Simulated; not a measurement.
Crystal: YVO4.

```
Y V O
1.0
    -3.55000    3.55000    3.13500
     3.55000   -3.55000    3.13500
     3.55000    3.55000   -3.13500
Y V O
2 2 8
Direct
  0.75000 0.25000 0.50000
  0.00000 0.00000 0.00000
  0.25000 0.75000 0.50000
  0.50000 0.50000 0.00000
  0.65000 0.84000 0.19000
  0.59000 0.90000 0.69000
  0.65000 0.46000 0.81000
  0.21000 0.90000 0.31000
  0.10000 0.79000 0.69000
  0.16000 0.35000 0.81000
  0.10000 0.41000 0.31000
  0.54000 0.35000 0.19000
```

- Program: an electronic-structure code
- Task: single point
- Functional: PBE
- Potentials or basis: all-electron LAPW, scalar-relativistic
- Cutoff: 588 eV (chosen from the basis error)
- Basis error allowed: 0.001 eV/atom
- k mesh: 6 × 6 × 6
- Occupations: fermi-dirac, width 0.05 eV
- Spin: collinear spin, ferromagnetic start
- Starting moments: [0.0, 0.0, 2.0, 2.0, 0.0, 0.0, 0.0, 0.0, 0.0, 0.0, 0.0, 0.0] μB

On this cell: pressure 13.3 GPa; largest force 3.587 eV/Å; net moment 0.00 μB per cell; band gap on the k mesh 3.21 eV, direct.

The same run follows on a disturbed copy (atoms moved at random, drawn with an rms of 0.05 Å):

```
Y V O
1.0
    -3.55000    3.55000    3.13500
     3.55000   -3.55000    3.13500
     3.55000    3.55000   -3.13500
Y V O
2 2 8
Direct
  0.74836 0.25313 0.51042
  0.99655 0.99655 0.99906
  0.24112 0.74036 0.49695
  0.50407 0.50531 0.00445
  0.64572 0.83666 0.18102
  0.59039 0.90509 0.69225
  0.64854 0.46427 0.80582
  0.22570 0.90381 0.31561
  0.10393 0.79523 0.69239
  0.16052 0.34603 0.80850
  0.09981 0.41212 0.31710
  0.53982 0.35001 0.19089
```

Problem. What does the disturbed cell give?

Solution. The energy moves by +23.4 meV/atom; pressure 14.9 GPa; largest force 6.187 eV/Å; net moment 0.00 μB per cell; band gap on the k mesh 3.27 eV, direct.

Forces on the atoms (eV/Å):
```
Y   -0.281 -0.055 -0.310
Y   -0.097 -0.035  0.206
V    1.695  1.148  3.062
V   -1.982 -0.412 -1.558
O    3.902  0.128  3.778
O   -0.129  1.772  2.151
O   -1.751  0.198  2.638
O   -0.046 -2.996  2.655
O    2.908 -0.104 -3.340
O    0.181 -1.999 -2.539
O   -4.514 -0.011 -4.231
O    0.114  2.365 -2.512
```

Stress tensor (GPa, compression positive):
```
17.87 -0.22  2.59
-0.22  9.86 -1.44
 2.59 -1.44 17.11
```

Caveats: the starting moments weren't kept; forces of over 1 eV/Å show positions far from the minimum, so gaps and moduli don't describe the material at rest (some runs).

A k mesh can miss the band edges.

Cost: of two timed runs behind this (PBE single point; inputs of 12 atoms), the shorter took 84 s of wall time and the longer 11 min, on 8 threads of Intel Xeon 6975P-C (Granite Rapids). Launch command: `dft run input.yaml --threads 8 --pin off --max-ram 28672MiB --backend cpu --events-out ev --progress --plain --runs-dir out`. The hosts were shared with other jobs. The program was a development build.
